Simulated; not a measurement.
```yaml
crystal:
  lattice:
    - [-2.8178695114, 2.8178695114, 5.6275311379]
    - [2.8178695114, -2.8178695114, 5.6275311379]
    - [2.8178695114, 2.8178695114, -5.6275311379]
  atoms:
    - { symbol: Na, position: [0.75, 0.25, 0.5] }
    - { symbol: Na, position: [0.25, 0.75, 0.5] }
    - { symbol: Na, position: [0.5, 0.5, 0.0] }
    - { symbol: Pa, position: [0.0, 0.0, 0.0] }
    - { symbol: F, position: [0.3489, 0.3489, 0.4726] }
    - { symbol: F, position: [0.3489, 0.8763, 0.0] }
    - { symbol: F, position: [0.8763, 0.8763, 0.5274] }
    - { symbol: F, position: [0.8763, 0.3489, 0.0] }
    - { symbol: F, position: [0.6511, 0.1237, 0.0] }
    - { symbol: F, position: [0.6511, 0.6511, 0.5274] }
    - { symbol: F, position: [0.1237, 0.6511, 0.0] }
    - { symbol: F, position: [0.1237, 0.1237, 0.4726] }
basis:
  ecutwfc: 420
  ecutrho_ratio: 4
kpoints:
  mp_grid: { grid: [6, 6, 6] }
hamiltonian:
  xc: pbe
scf:
  occupations: { method: gaussian, width: 0.05 }
output:
  forces: true
  stress: true
  eigenvalues: true
```

**Question.** What does this input ask for?

**Answer.** It asks for a single-point calculation of Na3PaF8 with PBE (scalar-relativistic), a cutoff of 420 eV (density cutoff 4 times that), a Γ-centred 6×6×6 mesh and Gaussian smearing of 0.05 eV, without spin polarisation. Forces, stress and eigenvalues are wanted.

**Question.** How large is the problem?

**Answer.** 96 valence electrons, 3491 plane waves at Γ, 16 symmetry operations and 30 irreducible k-points; it took 7 SCF iterations in all.

It took of the order of 29 core-seconds on a shared host.

The chain of runs began from a cell as deposited in COD, expanded in volume.
